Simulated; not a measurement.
## GaIr: course of a relaxation

These are results of an electronic-structure code, DFT PBE, scalar-relativistic, plane waves, PAW, not measurements. (420 eV cutoff, 14×14×14 k-mesh, Gaussian smearing of 0.10 eV, no spin polarisation)

What was changed in InRh: In → Ga, Rh → Ir on all its sites, cell and atoms relaxed.

Spin–orbit coupling is left out, which can shift energies with elements as heavy as these.

Input:

```yaml
crystal:
  lattice:
    - [3.0731621397, 0.0, 0.0]
    - [0.0, 3.0731621397, 0.0]
    - [0.0, 0.0, 3.0731621397]
  atoms:
    - { symbol: Ga, position: [0.5, 0.5, 0.5] }
    - { symbol: Ir, position: [0.0, 0.0, 0.0] }
basis:
  ecutwfc: 420
kpoints:
  mp_grid: { grid: [14, 14, 14] }
hamiltonian:
  xc: pbe
scf:
  occupations: { method: gaussian, width: 0.1 }
output:
  forces: true
  stress: true
  eigenvalues: true
relax:
  adjacent_minimum: "off"
  f_tol: 0.01
  max_steps: 60
  cell: { stress_tol: 0.1 }
```

F is the free energy. Steps run on the plane waves of an earlier cell, but the last one, and at times one on the way, on a freshly chosen basis, so a repeated geometry can differ a little in energy.

Steps:

```json
{"step": "1", "F − F(1) (eV)": "0.0000", "largest force component (eV/Å)": "0.000", "V (Å³/atom)": "14.512", "P (GPa)": "-3.42"}
{"step": "2", "F − F(1) (eV)": "-0.0026", "largest force component (eV/Å)": "0.000", "V (Å³/atom)": "14.098", "P (GPa)": "2.79"}
{"step": "3", "F − F(1) (eV)": "-0.0054", "largest force component (eV/Å)": "0.000", "V (Å³/atom)": "14.282", "P (GPa)": "-0.09"}
{"step": "4", "F − F(1) (eV)": "-0.0051", "largest force component (eV/Å)": "0.000", "V (Å³/atom)": "14.282", "P (GPa)": "-0.08"}
```

Relaxed structure:

```yaml
crystal:
  lattice:
    - [3.05681, 0.00000, 0.00000]
    - [0.00000, 3.05681, 0.00000]
    - [0.00000, 0.00000, 3.05681]
  atoms:
    - { symbol: Ga, position: [0.50000, 0.50000, 0.50000] }
    - { symbol: Ir, position: [0.00000, 0.00000, 0.00000] }
```

Symmetry: Pm-3m, No. 221, cubic system. The conventional cell has a = 3.057 Å, b = 3.057 Å, c = 3.057 Å, α = 90.00°, β = 90.00°, γ = 90.00°. Ga (site symmetry m-3m) has 8 Ir at 2.65 Å as nearest neighbours. Ir (site symmetry m-3m) is surrounded by 8 Ga at 2.65 Å.

The run converged. The run took about 16 core-seconds.